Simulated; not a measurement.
The system is Al2O3.

```xyz
10
Lattice="2.3988 1.3849 4.4627 -2.3988 1.3849 4.4627 0.0000 -2.7699 4.4627" Properties=species:S:1:pos:R:3 pbc="T T T"
Al    0.0000    0.0000    9.2806
Al    0.0000    0.0000    4.1075
Al    0.0000    0.0000    6.6941
Al    0.0000    0.0000    0.0000
O    -0.6910   -1.2973    5.4640
O    -1.4690   -0.0502    7.9241
O     0.7780   -1.2471    7.9241
O    -0.7780    1.2471    5.4640
O     1.4690    0.0502    5.4640
O     0.6910    1.2973    7.9241
```

Measurements of this composition are mostly on another form, of space group No. 167.

| Property | Result |
| --- | --- |
| Program | unnamed code |
| Task | relaxation of cell and atoms |
| Functional | PBE |
| Potentials or basis | built-in PAW |
| Cutoff | 420 eV (not typed: the program's choice for these potentials) |
| k mesh | 7 × 7 × 7 |
| Occupations | fermi-dirac, width 0.05 eV |
| Spin | no spin polarisation |

At the start: volume 8.90 Å³/atom.

**Question.** How do energy, volume and symmetry change on relaxing?

**Answer.** It ends after 8 steps and the volume is 9.21 Å³/atom (+3.6 %); space group R-3 (No. 148, to 0.05 Å).

Step by step:
```tsv
step	energy change (eV)	largest force (eV/Å)	volume (Å³)
1	0.0000	0.2489	88.96
2	-0.0433	0.1358	90.26
3	-0.0581	0.0381	91.90
4	-0.0579	0.0230	91.97
5	-0.0580	0.0089	91.95
6	-0.0769	0.0098	91.95
7	-0.0762	0.0031	92.13
8	-0.0773	0.0030	92.13
```

Final structure:
```xyz
10
Lattice="2.4247 1.3999 4.5235 -2.4247 1.3999 4.5235 0.0000 -2.7998 4.5235" Properties=species:S:1:pos:R:3 pbc="T T T"
Al    0.0000    0.0000    9.4060
Al    0.0000    0.0000    4.1643
Al    0.0000    0.0000    6.7852
Al    0.0000    0.0000    0.0000
O    -0.6998   -1.3117    5.5383
O    -1.4858   -0.0498    8.0321
O     0.7860   -1.2619    8.0321
O    -0.7860    1.2619    5.5383
O     1.4858    0.0498    5.5383
O     0.6998    1.3117    8.0321
```

Caveat: the plane-wave basis is chosen anew once the cell has moved, so the energies of steps on either side of that aren't comparable; the pressure holds a Pulay correction of +0.8 GPa for the finite cutoff.

Cost: a run of the PBE cell relaxation behind this (10 atoms in its input) needed 19 s on 4 threads of Arm Neoverse V2, with a peak memory of 0.49 GiB. Command: `dft run input.yaml --threads 4 --pin off --max-ram 11264MiB --backend cpu --events-out ev --progress --plain --runs-dir out`. The host was shared, and the program was a development build.
